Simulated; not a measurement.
A 4-atom cell of AgNO2 started from a crystallographic database was relaxed with 3 functionals, cell and atoms free, the symmetry of the start kept (meshes: PBE-D3(BJ) 8×8×8, r2SCAN+rVV10 8×8×8, PBE-D4 8×8×8). Calculated for a static, non-magnetic cell.

The r2SCAN+rVV10 result:
```cif
data_structure
_symmetry_space_group_name_H-M 'P 1'
_symmetry_Int_Tables_number 1
_cell_length_a 4.3670
_cell_length_b 4.3670
_cell_length_c 4.3670
_cell_angle_alpha 137.596
_cell_angle_beta 86.983
_cell_angle_gamma 108.314
_cell_volume 51.18
loop_
_atom_site_label
_atom_site_type_symbol
_atom_site_fract_x
_atom_site_fract_y
_atom_site_fract_z
_atom_site_occupancy
Ag1 Ag 0.00128 0.00128 0.00000 1
N1 N 0.44264 0.44264 0.00000 1
O1 O 0.74126 0.57504 0.16622 1
O2 O 0.40882 0.57504 0.83378 1
```

It is orthorhombic, Imm2 (No. 44); conventional cell a = 3.159 Å, b = 6.336 Å, c = 5.114 Å, 12.80 Å³ an atom. Around Ag lie 1 N at 2.26 Å and 6 O at 2.42–2.67 Å; around N lie 2 O at 1.25 Å and 1 Ag at 2.26 Å; around O lie 1 N at 1.25 Å and 3 Ag at 2.42–2.67 Å.

Problem. Order the functionals by the relaxed volume, smallest first.
A. r2SCAN+rVV10
B. PBE-D3(BJ)
C. PBE-D4

Solution. A (12.80 Å³/atom), C (13.83 Å³/atom), B (14.12 Å³/atom).

Problem. What lattice does PBE-D4 give?

Solution. a = 3.299 Å, b = 6.605 Å, c = 5.075 Å; the volume differs by +8.0 % from r2SCAN+rVV10's. Ag has 1 N at 2.22 Å and 6 O at 2.43–2.81 Å; N has 2 O at 1.26 Å and 1 Ag at 2.22 Å; O has 1 N at 1.26 Å and 3 Ag at 2.43–2.81 Å.

Problem. How does the cell change with PBE-D3(BJ)?

Solution. a = 3.349 Å, b = 6.624 Å, c = 5.090 Å; the volume differs by +10.3 % from r2SCAN+rVV10's. Around Ag lie 1 N at 2.22 Å and 6 O at 2.44–2.83 Å; around N lie 2 O at 1.26 Å and 1 Ag at 2.22 Å; around O lie 1 N at 1.26 Å and 3 Ag at 2.44–2.83 Å.

Wall-clock times with 4 atoms in the input: PBE band structure, 25 s; PBE-D4 relaxation, 98 s; PBE-D3(BJ) relaxation, 3.2 min; r2SCAN+rVV10 relaxation, 4.1 min. They ran on 2 threads (processor not recorded). Launch command: `dft run input.yaml --threads 2 --pin off --max-ram 2211MiB --backend cpu --events-out ev --progress --plain --runs-dir out`. The times give a sense of scale, and aren't a controlled comparison. The program was a development build.
